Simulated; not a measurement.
# LaOs2: eigenvalues along the path

```
La Os
1.0
     0.00000    3.86800    3.86800
     3.86800    0.00000    3.86800
     3.86800    3.86800    0.00000
La Os
2 4
Direct
  0.50000 0.50000 0.50000
  0.75000 0.75000 0.75000
  0.12500 0.12500 0.12500
  0.62500 0.12500 0.12500
  0.12500 0.12500 0.62500
  0.12500 0.62500 0.12500
```

Atoms are numbered in the order listed.

The cell is COD entry 1537874, as deposited and not checked against the literature; nothing was relaxed.

No spin–orbit coupling, which matters for the heavy atoms here.

All numbers below come from DFT, PBE, all-electron LAPW, scalar-relativistic.

The runs use a Γ-centred 7×7×7 k mesh, Fermi–Dirac smearing of 0.03 eV, basis error target 0.5 meV/atom, no spin polarisation.

Path points, in fractions of the reciprocal vectors: Γ (0.000, 0.000, 0.000), X (0.500, 0.000, 0.500), U (0.625, 0.250, 0.625), K (0.375, 0.375, 0.750), L (0.500, 0.500, 0.500), W (0.500, 0.250, 0.750). Levels in eV from the Fermi level; bands 85 to 129, counted from the lowest band of the run. The gap is zero.

```
# k(1/Å) point b85 b86 b87 b88 b89 b90 b91 b92 b93 b94 b95 b96 b97 b98 b99 b100 b101 b102 b103 b104 b105 b106 b107 b108 b109 b110 b111 b112 b113 b114 b115 b116 b117 b118 b119 b120 b121 b122 b123 b124 b125 b126 b127 b128 b129
0.000 Γ -15.99 -15.99 -15.99 -15.02 -15.02 -15.02 -8.00 -5.14 -5.14 -5.14 -4.93 -3.50 -3.50 -2.50 -2.50 -2.50 -0.70 -0.70 -0.27 -0.27 -0.27 0.14 0.14 0.14 0.19 0.19 0.99 0.99 0.99 1.16 2.88 2.88 2.88 2.92 3.02 3.02 3.02 3.25 3.25 3.25 3.50 3.50 3.50 3.81 3.81
0.102 - -16.00 -16.00 -15.98 -15.04 -15.01 -15.01 -7.94 -5.15 -5.09 -5.09 -4.87 -3.49 -3.47 -2.63 -2.50 -2.50 -0.80 -0.74 -0.27 -0.27 -0.10 0.05 0.05 0.13 0.18 0.24 0.91 0.95 0.95 0.99 2.82 2.82 2.89 2.94 3.02 3.09 3.09 3.21 3.28 3.28 3.50 3.51 3.51 3.81 3.81
0.203 - -16.02 -16.02 -15.93 -15.09 -14.99 -14.99 -7.76 -5.16 -4.95 -4.95 -4.71 -3.46 -3.40 -2.92 -2.50 -2.50 -1.00 -0.88 -0.27 -0.27 -0.21 -0.21 -0.08 0.15 0.22 0.46 0.63 0.76 0.86 0.86 2.73 2.73 2.91 2.98 3.01 3.10 3.13 3.13 3.37 3.37 3.52 3.55 3.55 3.73 3.83
0.305 - -16.05 -16.05 -15.87 -15.17 -14.95 -14.95 -7.47 -5.20 -4.71 -4.71 -4.46 -3.42 -3.27 -3.19 -2.48 -2.48 -1.22 -1.12 -0.60 -0.60 -0.49 -0.30 -0.30 -0.09 0.11 0.67 0.67 0.78 0.78 0.83 2.58 2.58 2.95 2.95 3.00 3.02 3.18 3.18 3.43 3.43 3.54 3.61 3.61 3.72 3.85
0.406 - -16.09 -16.09 -15.80 -15.26 -14.90 -14.90 -7.11 -5.24 -4.41 -4.41 -4.15 -3.38 -3.36 -3.11 -2.44 -2.44 -1.48 -1.44 -1.06 -1.06 -1.02 -0.64 -0.38 -0.38 0.08 0.69 0.69 0.69 0.80 1.21 2.44 2.44 2.84 2.99 3.00 3.05 3.26 3.26 3.44 3.44 3.57 3.66 3.66 3.75 3.88
0.508 - -16.12 -16.12 -15.73 -15.34 -14.86 -14.86 -6.70 -5.29 -4.06 -4.06 -3.82 -3.43 -3.33 -2.91 -2.35 -2.35 -1.95 -1.65 -1.58 -1.52 -1.52 -1.13 -0.53 -0.53 0.08 0.53 0.53 0.80 0.82 1.47 2.40 2.40 2.81 3.01 3.02 3.09 3.33 3.33 3.42 3.42 3.63 3.69 3.69 3.81 3.93
0.609 - -16.15 -16.15 -15.66 -15.42 -14.82 -14.82 -6.26 -5.32 -3.70 -3.70 -3.62 -3.43 -3.16 -2.70 -2.43 -2.19 -2.19 -2.09 -1.94 -1.94 -1.85 -1.57 -0.77 -0.77 0.11 0.36 0.36 0.68 1.02 1.59 2.48 2.48 2.85 3.03 3.04 3.11 3.34 3.34 3.45 3.45 3.69 3.69 3.71 3.87 4.03
0.711 - -16.17 -16.17 -15.60 -15.48 -14.79 -14.79 -5.85 -5.38 -3.59 -3.46 -3.38 -3.38 -2.81 -2.73 -2.48 -2.47 -2.30 -2.30 -2.05 -1.99 -1.96 -1.96 -1.09 -1.09 0.19 0.24 0.24 0.50 1.26 1.58 2.60 2.60 2.93 3.02 3.08 3.12 3.30 3.30 3.50 3.50 3.67 3.67 3.82 3.91 4.13
0.812 X -16.18 -16.18 -15.54 -15.54 -14.78 -14.78 -5.54 -5.54 -3.55 -3.55 -3.22 -3.22 -2.72 -2.72 -2.46 -2.46 -2.40 -2.40 -2.26 -2.26 -1.78 -1.78 -1.31 -1.31 0.20 0.20 0.33 0.33 1.46 1.46 2.65 2.65 2.99 2.99 3.11 3.11 3.28 3.28 3.52 3.52 3.66 3.66 3.90 3.90 4.18
0.848 - -16.18 -16.18 -15.54 -15.54 -14.78 -14.78 -5.54 -5.53 -3.55 -3.54 -3.24 -3.21 -2.74 -2.69 -2.51 -2.50 -2.42 -2.35 -2.26 -2.25 -1.77 -1.76 -1.30 -1.28 0.15 0.19 0.33 0.38 1.47 1.47 2.65 2.65 2.99 2.99 3.10 3.10 3.28 3.28 3.52 3.52 3.66 3.66 3.90 3.90 4.17
0.884 - -16.19 -16.18 -15.55 -15.52 -14.78 -14.77 -5.56 -5.50 -3.56 -3.53 -3.31 -3.20 -2.78 -2.61 -2.61 -2.55 -2.47 -2.26 -2.26 -2.23 -1.76 -1.71 -1.29 -1.21 0.06 0.15 0.34 0.47 1.50 1.50 2.65 2.65 2.98 2.99 3.09 3.10 3.28 3.28 3.52 3.53 3.65 3.66 3.89 3.90 4.14
0.920 - -16.20 -16.17 -15.56 -15.51 -14.78 -14.77 -5.57 -5.46 -3.58 -3.51 -3.40 -3.19 -2.83 -2.74 -2.60 -2.55 -2.49 -2.27 -2.23 -2.17 -1.73 -1.64 -1.28 -1.10 -0.03 0.09 0.36 0.55 1.54 1.56 2.65 2.66 2.97 3.00 3.08 3.09 3.28 3.28 3.52 3.54 3.64 3.66 3.86 3.91 4.10
0.956 - -16.21 -16.17 -15.57 -15.48 -14.79 -14.76 -5.60 -5.40 -3.61 -3.50 -3.46 -3.16 -2.90 -2.89 -2.64 -2.63 -2.38 -2.28 -2.23 -2.07 -1.70 -1.56 -1.26 -0.99 -0.12 0.01 0.39 0.64 1.59 1.62 2.64 2.66 2.96 3.02 3.06 3.07 3.28 3.29 3.53 3.55 3.63 3.67 3.83 3.91 4.05
0.992 - -16.23 -16.16 -15.59 -15.46 -14.80 -14.76 -5.63 -5.32 -3.63 -3.58 -3.42 -3.14 -3.04 -2.98 -2.72 -2.67 -2.29 -2.26 -2.25 -1.97 -1.65 -1.47 -1.24 -0.86 -0.20 -0.09 0.42 0.72 1.64 1.70 2.64 2.67 2.95 3.03 3.04 3.05 3.28 3.29 3.53 3.57 3.61 3.67 3.79 3.91 3.99
1.028 - -16.24 -16.15 -15.60 -15.43 -14.80 -14.75 -5.68 -5.23 -3.66 -3.66 -3.37 -3.20 -3.10 -3.06 -2.81 -2.70 -2.30 -2.27 -2.13 -1.87 -1.59 -1.38 -1.23 -0.75 -0.28 -0.19 0.46 0.80 1.69 1.78 2.63 2.69 2.94 3.01 3.02 3.05 3.28 3.30 3.54 3.58 3.59 3.67 3.73 3.92 3.95
1.063 - -16.26 -16.15 -15.62 -15.40 -14.81 -14.74 -5.73 -5.13 -3.73 -3.70 -3.36 -3.31 -3.14 -3.07 -2.89 -2.73 -2.31 -2.30 -2.00 -1.79 -1.52 -1.28 -1.21 -0.64 -0.34 -0.30 0.50 0.87 1.74 1.87 2.63 2.71 2.93 2.97 2.97 3.08 3.28 3.30 3.54 3.56 3.60 3.66 3.67 3.90 3.92
1.099 U -16.27 -16.14 -15.64 -15.37 -14.82 -14.74 -5.78 -5.02 -3.79 -3.74 -3.51 -3.24 -3.22 -3.04 -2.96 -2.75 -2.34 -2.31 -1.88 -1.72 -1.44 -1.18 -1.18 -0.55 -0.42 -0.38 0.53 0.95 1.77 1.95 2.62 2.73 2.91 2.92 2.93 3.11 3.28 3.30 3.51 3.56 3.61 3.62 3.67 3.86 3.93
1.162 - -16.27 -16.14 -15.65 -15.36 -14.82 -14.74 -5.81 -4.98 -3.81 -3.75 -3.59 -3.31 -3.19 -2.99 -2.98 -2.76 -2.37 -2.28 -1.84 -1.76 -1.42 -1.18 -1.08 -0.49 -0.47 -0.38 0.56 0.98 1.77 1.98 2.61 2.73 2.84 2.91 2.98 3.13 3.29 3.30 3.49 3.56 3.59 3.63 3.67 3.84 3.92
1.224 - -16.27 -16.15 -15.64 -15.36 -14.82 -14.74 -5.82 -4.97 -3.82 -3.74 -3.67 -3.36 -3.18 -2.99 -2.96 -2.70 -2.39 -2.23 -1.89 -1.82 -1.43 -1.18 -0.96 -0.52 -0.40 -0.35 0.60 1.01 1.78 1.99 2.59 2.71 2.79 2.89 3.06 3.16 3.29 3.32 3.47 3.55 3.58 3.62 3.68 3.79 3.90
1.286 - -16.26 -16.16 -15.64 -15.36 -14.81 -14.75 -5.82 -4.98 -3.82 -3.75 -3.72 -3.36 -3.20 -2.99 -2.96 -2.60 -2.43 -2.19 -1.99 -1.83 -1.45 -1.20 -0.88 -0.56 -0.35 -0.28 0.63 1.04 1.78 1.99 2.57 2.67 2.78 2.88 3.14 3.18 3.27 3.38 3.47 3.53 3.59 3.61 3.68 3.72 3.88
1.348 - -16.26 -16.16 -15.63 -15.36 -14.81 -14.75 -5.82 -4.98 -3.80 -3.76 -3.75 -3.34 -3.22 -2.98 -2.97 -2.52 -2.49 -2.16 -2.03 -1.83 -1.47 -1.20 -0.85 -0.57 -0.33 -0.25 0.64 1.04 1.78 1.99 2.55 2.66 2.78 2.87 3.17 3.18 3.26 3.40 3.51 3.56 3.56 3.61 3.62 3.70 3.87
1.410 - -16.26 -16.16 -15.64 -15.36 -14.81 -14.75 -5.82 -4.98 -3.82 -3.75 -3.72 -3.36 -3.20 -2.99 -2.96 -2.60 -2.43 -2.19 -1.99 -1.83 -1.45 -1.20 -0.88 -0.56 -0.35 -0.28 0.63 1.04 1.78 1.99 2.57 2.67 2.78 2.88 3.14 3.18 3.27 3.38 3.47 3.53 3.59 3.61 3.68 3.72 3.88
1.472 - -16.27 -16.15 -15.64 -15.36 -14.82 -14.74 -5.82 -4.97 -3.82 -3.74 -3.67 -3.36 -3.18 -2.99 -2.96 -2.70 -2.39 -2.23 -1.89 -1.82 -1.43 -1.18 -0.96 -0.52 -0.40 -0.35 0.60 1.01 1.78 1.99 2.59 2.71 2.79 2.89 3.06 3.16 3.29 3.32 3.47 3.55 3.58 3.62 3.68 3.79 3.90
1.535 - -16.27 -16.14 -15.65 -15.36 -14.82 -14.74 -5.81 -4.98 -3.81 -3.75 -3.59 -3.31 -3.19 -2.99 -2.98 -2.76 -2.37 -2.28 -1.84 -1.76 -1.42 -1.18 -1.08 -0.49 -0.47 -0.38 0.56 0.98 1.77 1.98 2.61 2.73 2.84 2.91 2.98 3.13 3.29 3.30 3.49 3.56 3.59 3.63 3.67 3.84 3.92
1.597 K -16.27 -16.14 -15.64 -15.37 -14.82 -14.74 -5.78 -5.02 -3.79 -3.74 -3.51 -3.24 -3.22 -3.04 -2.96 -2.75 -2.34 -2.31 -1.88 -1.72 -1.44 -1.18 -1.18 -0.55 -0.42 -0.38 0.53 0.95 1.77 1.95 2.62 2.73 2.91 2.92 2.93 3.11 3.28 3.30 3.51 3.56 3.61 3.62 3.67 3.86 3.93
1.704 - -16.28 -16.11 -15.71 -15.30 -14.85 -14.74 -6.01 -4.71 -3.93 -3.90 -3.86 -3.41 -3.11 -3.00 -2.94 -2.83 -2.49 -2.24 -1.61 -1.55 -1.20 -1.13 -0.85 -0.67 -0.51 -0.33 0.63 1.17 1.73 2.09 2.59 2.67 2.80 2.85 2.92 3.22 3.28 3.31 3.38 3.53 3.60 3.64 3.66 3.79 3.86
1.812 - -16.26 -16.07 -15.77 -15.24 -14.89 -14.77 -6.31 -4.59 -4.28 -4.11 -3.75 -3.54 -3.05 -2.92 -2.92 -2.66 -2.60 -2.00 -1.64 -1.44 -1.27 -0.76 -0.56 -0.53 -0.50 -0.27 0.66 1.37 1.43 2.08 2.56 2.60 2.65 2.96 2.97 3.24 3.31 3.32 3.35 3.52 3.57 3.67 3.67 3.76 3.79
1.920 - -16.21 -16.04 -15.82 -15.20 -14.92 -14.82 -6.67 -4.65 -4.56 -4.33 -3.73 -3.60 -3.15 -3.02 -2.80 -2.37 -2.17 -2.04 -1.65 -1.26 -1.02 -0.55 -0.37 -0.36 -0.23 -0.17 0.64 1.04 1.46 1.91 2.55 2.57 2.63 3.06 3.06 3.19 3.28 3.32 3.38 3.48 3.58 3.66 3.71 3.72 3.83
2.027 - -16.14 -16.02 -15.87 -15.16 -14.95 -14.88 -7.06 -4.78 -4.77 -4.56 -4.01 -3.38 -3.26 -3.14 -2.87 -2.33 -1.83 -1.49 -1.23 -0.92 -0.79 -0.61 -0.20 -0.16 0.00 0.09 0.60 0.71 1.33 1.63 2.57 2.60 2.67 3.09 3.10 3.18 3.24 3.26 3.38 3.38 3.59 3.63 3.67 3.80 3.80
2.135 - -16.08 -16.01 -15.92 -15.12 -14.98 -14.93 -7.43 -4.93 -4.92 -4.77 -4.36 -3.36 -3.28 -3.11 -2.84 -2.46 -1.40 -0.78 -0.69 -0.68 -0.56 -0.54 -0.08 -0.05 0.20 0.28 0.54 0.68 0.96 1.31 2.62 2.71 2.75 3.04 3.05 3.20 3.24 3.25 3.29 3.36 3.55 3.59 3.61 3.75 3.80
2.243 - -16.03 -16.00 -15.96 -15.08 -15.00 -14.98 -7.73 -5.05 -5.04 -4.95 -4.67 -3.43 -3.40 -2.82 -2.72 -2.49 -1.04 -0.74 -0.39 -0.34 -0.31 -0.03 -0.02 0.09 0.22 0.49 0.52 0.61 0.86 1.06 2.70 2.75 2.93 2.96 2.99 3.19 3.20 3.22 3.28 3.30 3.52 3.55 3.56 3.74 3.80
2.351 - -16.00 -15.99 -15.98 -15.04 -15.01 -15.01 -7.93 -5.12 -5.11 -5.09 -4.86 -3.48 -3.48 -2.59 -2.57 -2.50 -0.80 -0.73 -0.28 -0.27 -0.11 0.01 0.15 0.17 0.18 0.19 0.86 0.91 0.97 1.02 2.81 2.81 2.90 2.94 3.03 3.09 3.10 3.24 3.25 3.27 3.50 3.51 3.51 3.80 3.81
2.458 Γ -15.99 -15.99 -15.99 -15.02 -15.02 -15.02 -8.00 -5.14 -5.14 -5.14 -4.93 -3.50 -3.50 -2.50 -2.50 -2.50 -0.70 -0.70 -0.27 -0.27 -0.27 0.14 0.14 0.14 0.19 0.19 0.99 0.99 0.99 1.16 2.88 2.88 2.88 2.92 3.02 3.02 3.02 3.25 3.25 3.25 3.50 3.50 3.50 3.81 3.81
2.546 - -15.99 -15.99 -15.99 -15.03 -15.02 -15.02 -7.95 -5.12 -5.12 -5.12 -4.88 -3.49 -3.49 -2.54 -2.53 -2.53 -0.74 -0.74 -0.32 -0.19 -0.19 0.10 0.10 0.13 0.20 0.20 0.88 0.97 0.97 1.04 2.83 2.83 2.89 2.93 3.05 3.07 3.07 3.25 3.25 3.25 3.50 3.51 3.51 3.80 3.81
2.634 - -16.00 -16.00 -15.98 -15.05 -15.00 -15.00 -7.82 -5.06 -5.05 -5.05 -4.75 -3.44 -3.44 -2.67 -2.61 -2.61 -0.82 -0.82 -0.48 -0.18 -0.18 0.03 0.03 0.09 0.30 0.30 0.51 0.87 0.93 0.93 2.75 2.75 2.94 2.94 3.11 3.12 3.12 3.25 3.26 3.26 3.51 3.54 3.54 3.74 3.79
2.722 - -16.01 -16.01 -15.97 -15.07 -14.99 -14.99 -7.61 -4.97 -4.95 -4.95 -4.53 -3.37 -3.37 -2.87 -2.71 -2.71 -0.89 -0.89 -0.74 -0.42 -0.42 -0.08 0.04 0.05 0.05 0.43 0.43 0.79 0.96 0.96 2.65 2.65 2.93 3.02 3.13 3.13 3.16 3.25 3.29 3.29 3.53 3.57 3.57 3.71 3.78
2.810 - -16.02 -16.02 -15.99 -15.07 -14.97 -14.97 -7.35 -4.87 -4.82 -4.82 -4.25 -3.27 -3.27 -3.09 -2.78 -2.78 -1.08 -0.99 -0.99 -0.75 -0.73 -0.73 -0.01 0.05 0.05 0.45 0.45 0.82 1.15 1.15 2.54 2.54 2.93 3.11 3.15 3.15 3.17 3.26 3.32 3.32 3.55 3.62 3.62 3.74 3.75
2.898 - -16.03 -16.03 -16.02 -15.05 -14.95 -14.95 -7.06 -4.75 -4.69 -4.69 -3.95 -3.30 -3.14 -3.14 -2.82 -2.82 -1.46 -1.41 -1.22 -1.22 -0.97 -0.97 -0.07 0.03 0.03 0.45 0.45 0.95 1.31 1.31 2.48 2.48 2.92 3.15 3.17 3.17 3.19 3.27 3.34 3.34 3.57 3.67 3.67 3.72 3.81
2.986 - -16.06 -16.04 -16.04 -15.01 -14.94 -14.94 -6.81 -4.58 -4.58 -4.58 -3.70 -3.44 -2.98 -2.98 -2.79 -2.79 -2.02 -1.80 -1.58 -1.58 -1.11 -1.11 -0.11 0.00 0.00 0.51 0.51 1.12 1.30 1.30 2.54 2.54 2.92 3.10 3.21 3.21 3.23 3.31 3.35 3.35 3.57 3.69 3.71 3.71 3.92
3.074 - -16.09 -16.04 -16.04 -14.98 -14.93 -14.93 -6.63 -4.51 -4.51 -4.35 -3.78 -3.30 -2.89 -2.89 -2.62 -2.62 -2.43 -2.11 -1.97 -1.97 -1.20 -1.20 -0.14 -0.01 -0.01 0.59 0.59 1.19 1.19 1.29 2.65 2.65 2.93 3.04 3.24 3.24 3.24 3.35 3.35 3.38 3.58 3.65 3.75 3.75 3.95
3.162 L -16.10 -16.04 -16.04 -14.97 -14.92 -14.92 -6.57 -4.48 -4.48 -4.15 -3.95 -3.20 -2.87 -2.87 -2.56 -2.33 -2.33 -2.32 -2.32 -2.27 -1.24 -1.24 -0.15 -0.01 -0.01 0.64 0.64 1.13 1.13 1.36 2.69 2.69 2.93 3.01 3.24 3.25 3.25 3.35 3.35 3.40 3.58 3.64 3.76 3.76 3.98
3.233 - -16.14 -16.05 -16.00 -15.02 -14.92 -14.88 -6.54 -4.50 -4.46 -4.14 -3.93 -3.21 -2.89 -2.86 -2.59 -2.45 -2.40 -2.25 -2.22 -2.20 -1.26 -1.24 -0.15 -0.06 -0.04 0.55 0.63 1.16 1.21 1.42 2.63 2.67 2.92 3.00 3.24 3.25 3.26 3.35 3.36 3.43 3.59 3.63 3.76 3.77 3.92
3.305 - -16.19 -16.06 -15.93 -15.08 -14.91 -14.84 -6.47 -4.55 -4.39 -4.10 -3.90 -3.23 -2.97 -2.85 -2.67 -2.57 -2.41 -2.20 -2.15 -2.04 -1.30 -1.24 -0.23 -0.14 -0.11 0.35 0.63 1.23 1.42 1.53 2.51 2.60 2.90 2.99 3.21 3.24 3.25 3.37 3.38 3.48 3.60 3.63 3.75 3.77 3.77
3.377 - -16.22 -16.08 -15.85 -15.16 -14.89 -14.80 -6.35 -4.61 -4.27 -4.04 -3.85 -3.24 -3.09 -2.89 -2.70 -2.65 -2.38 -2.26 -2.03 -1.89 -1.34 -1.23 -0.43 -0.17 -0.17 0.08 0.63 1.28 1.63 1.69 2.42 2.52 2.85 2.96 3.19 3.21 3.25 3.38 3.41 3.53 3.62 3.64 3.65 3.77 3.79
3.449 - -16.25 -16.10 -15.78 -15.23 -14.87 -14.77 -6.20 -4.70 -4.12 -3.96 -3.81 -3.22 -3.21 -3.00 -2.72 -2.65 -2.37 -2.34 -1.94 -1.80 -1.36 -1.16 -0.64 -0.24 -0.21 -0.21 0.63 1.26 1.70 1.92 2.41 2.49 2.81 2.92 3.17 3.18 3.26 3.39 3.44 3.57 3.61 3.61 3.68 3.76 3.82
3.521 - -16.26 -16.13 -15.70 -15.30 -14.84 -14.76 -6.02 -4.82 -3.95 -3.87 -3.78 -3.30 -3.16 -3.10 -2.81 -2.57 -2.48 -2.26 -1.94 -1.79 -1.37 -1.03 -0.87 -0.52 -0.27 -0.23 0.63 1.18 1.75 2.01 2.46 2.56 2.78 2.89 3.17 3.17 3.26 3.40 3.47 3.57 3.60 3.60 3.69 3.75 3.80
3.592 - -16.26 -16.16 -15.63 -15.36 -14.81 -14.75 -5.82 -4.98 -3.80 -3.76 -3.75 -3.34 -3.22 -2.98 -2.97 -2.52 -2.49 -2.16 -2.03 -1.83 -1.47 -1.20 -0.85 -0.57 -0.33 -0.25 0.64 1.04 1.78 1.99 2.55 2.66 2.78 2.87 3.17 3.18 3.26 3.40 3.51 3.56 3.56 3.61 3.62 3.70 3.87
3.664 - -16.25 -16.19 -15.56 -15.43 -14.79 -14.75 -5.60 -5.17 -3.74 -3.74 -3.57 -3.36 -3.29 -3.16 -2.74 -2.49 -2.44 -2.21 -2.03 -1.84 -1.63 -1.55 -0.68 -0.48 -0.41 -0.28 0.69 0.90 1.81 1.92 2.65 2.70 2.81 2.87 3.21 3.21 3.25 3.36 3.51 3.53 3.57 3.60 3.61 3.66 3.98
3.736 W -16.22 -16.22 -15.50 -15.50 -14.77 -14.77 -5.38 -5.38 -3.73 -3.73 -3.41 -3.41 -3.30 -3.30 -2.46 -2.46 -2.45 -2.45 -1.84 -1.84 -1.76 -1.76 -0.53 -0.53 -0.36 -0.36 0.77 0.77 1.86 1.86 2.70 2.70 2.85 2.85 3.23 3.23 3.27 3.27 3.52 3.52 3.59 3.59 3.63 3.63 4.08
3.787 - -16.22 -16.22 -15.50 -15.50 -14.77 -14.77 -5.39 -5.39 -3.71 -3.71 -3.42 -3.42 -3.27 -3.27 -2.47 -2.47 -2.44 -2.44 -1.89 -1.89 -1.72 -1.72 -0.57 -0.57 -0.34 -0.34 0.76 0.76 1.85 1.85 2.69 2.69 2.86 2.86 3.19 3.19 3.28 3.28 3.54 3.54 3.59 3.59 3.63 3.63 4.08
3.837 - -16.22 -16.22 -15.50 -15.50 -14.77 -14.77 -5.41 -5.41 -3.67 -3.67 -3.45 -3.45 -3.19 -3.19 -2.49 -2.49 -2.42 -2.42 -1.98 -1.98 -1.67 -1.67 -0.66 -0.66 -0.29 -0.29 0.72 0.72 1.82 1.82 2.67 2.67 2.90 2.90 3.14 3.14 3.29 3.29 3.56 3.56 3.61 3.61 3.68 3.68 4.08
3.888 - -16.21 -16.21 -15.51 -15.51 -14.77 -14.77 -5.44 -5.44 -3.61 -3.61 -3.47 -3.47 -3.09 -3.09 -2.51 -2.51 -2.41 -2.41 -2.05 -2.05 -1.64 -1.64 -0.78 -0.78 -0.24 -0.24 0.66 0.66 1.77 1.77 2.66 2.66 2.94 2.94 3.09 3.09 3.29 3.29 3.56 3.56 3.62 3.62 3.76 3.76 4.09
3.939 - -16.20 -16.20 -15.52 -15.52 -14.77 -14.77 -5.47 -5.47 -3.56 -3.56 -3.45 -3.45 -2.96 -2.96 -2.55 -2.55 -2.39 -2.39 -2.12 -2.12 -1.64 -1.64 -0.92 -0.92 -0.16 -0.16 0.60 0.60 1.70 1.70 2.66 2.66 2.97 2.97 3.07 3.07 3.29 3.29 3.55 3.55 3.63 3.63 3.82 3.82 4.11
3.990 - -16.19 -16.19 -15.53 -15.53 -14.78 -14.78 -5.50 -5.50 -3.55 -3.55 -3.38 -3.38 -2.83 -2.83 -2.59 -2.59 -2.38 -2.38 -2.18 -2.18 -1.67 -1.67 -1.06 -1.06 -0.07 -0.07 0.53 0.53 1.62 1.62 2.65 2.65 2.98 2.98 3.07 3.07 3.28 3.28 3.54 3.54 3.64 3.64 3.86 3.86 4.13
4.040 - -16.19 -16.19 -15.53 -15.53 -14.78 -14.78 -5.52 -5.52 -3.55 -3.55 -3.31 -3.31 -2.69 -2.69 -2.63 -2.63 -2.37 -2.37 -2.22 -2.22 -1.71 -1.71 -1.19 -1.19 0.04 0.04 0.46 0.46 1.54 1.54 2.65 2.65 2.99 2.99 3.09 3.09 3.28 3.28 3.53 3.53 3.65 3.65 3.89 3.89 4.16
4.091 - -16.18 -16.18 -15.54 -15.54 -14.78 -14.78 -5.54 -5.54 -3.55 -3.55 -3.24 -3.24 -2.71 -2.71 -2.54 -2.54 -2.37 -2.37 -2.25 -2.25 -1.76 -1.76 -1.27 -1.27 0.14 0.14 0.38 0.38 1.48 1.48 2.65 2.65 2.99 2.99 3.10 3.10 3.28 3.28 3.52 3.52 3.66 3.66 3.90 3.90 4.17
4.142 X -16.18 -16.18 -15.54 -15.54 -14.78 -14.78 -5.54 -5.54 -3.55 -3.55 -3.22 -3.22 -2.72 -2.72 -2.46 -2.46 -2.40 -2.40 -2.26 -2.26 -1.78 -1.78 -1.31 -1.31 0.20 0.20 0.33 0.33 1.46 1.46 2.65 2.65 2.99 2.99 3.11 3.11 3.28 3.28 3.52 3.52 3.66 3.66 3.90 3.90 4.18
```

Run time: the run behind this (6 atoms in its input) took 90 s of wall time on 2 threads (processor not recorded). The program was a development build.
